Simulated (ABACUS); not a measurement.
Crystal: TePd.

```
Te Pd
1.0
     4.15210    0.00000    0.00000
    -2.07605    3.59582    0.00000
     0.00000    0.00000    5.67190
Te Pd
2 2
Direct
  0.66667 0.33333 0.75000
  0.33333 0.66667 0.25000
  0.00000 0.00000 0.50000
  0.00000 0.00000 0.00000
```

- Program: ABACUS 3.10.1
- Task: single point
- Functional: PBE
- Potentials or basis: PseudoDojo NC SR 0.4.1 PBE standard
- Cutoff: 1129 eV
- Density cutoff: 4517 eV
- Basis: plane waves
- k mesh: 7 × 7 × 5
- Occupations: fermi-dirac, width 0.05 eV
- Spin: no spin polarisation

On this cell: largest force under 0.003 eV/Å; band gap on the k mesh none (metal or under the smearing width).

The same run follows on a disturbed copy (atoms moved at random, drawn with an rms of 0.05 Å):

```
CELL_PARAMETERS angstrom
4.15210 0.00000 0.00000
-2.07605 3.59582 0.00000
0.00000 0.00000 5.67190
ATOMIC_POSITIONS crystal
Te 0.66944 0.33727 0.74893
Te 0.33547 0.66746 0.24351
Pd 0.01528 0.01172 0.50876
Pd 0.98641 0.00465 0.00052
```

What changes?

The energy (extrapolated to zero smearing) moves by +7.2 meV/atom; largest force 0.479 eV/Å; band gap on the k mesh none (metal or under the smearing width).

Forces on the atoms (eV/Å):
```
Te  -0.043  0.088  0.038
Te  -0.139  0.088  0.270
Pd  -0.069 -0.120 -0.459
Pd   0.251 -0.056  0.151
```

Cost: of two timed runs behind this (PBE single point; inputs of 4 atoms), the shorter took 21 s of wall time and the longer 2 min, on 4 MPI ranks of Intel Xeon Platinum 8581C (Emerald Rapids). Launch command: `OMP_NUM_THREADS=1 mpirun -np 4 abacus > log`. The hosts were shared with other jobs, which can slow a run.
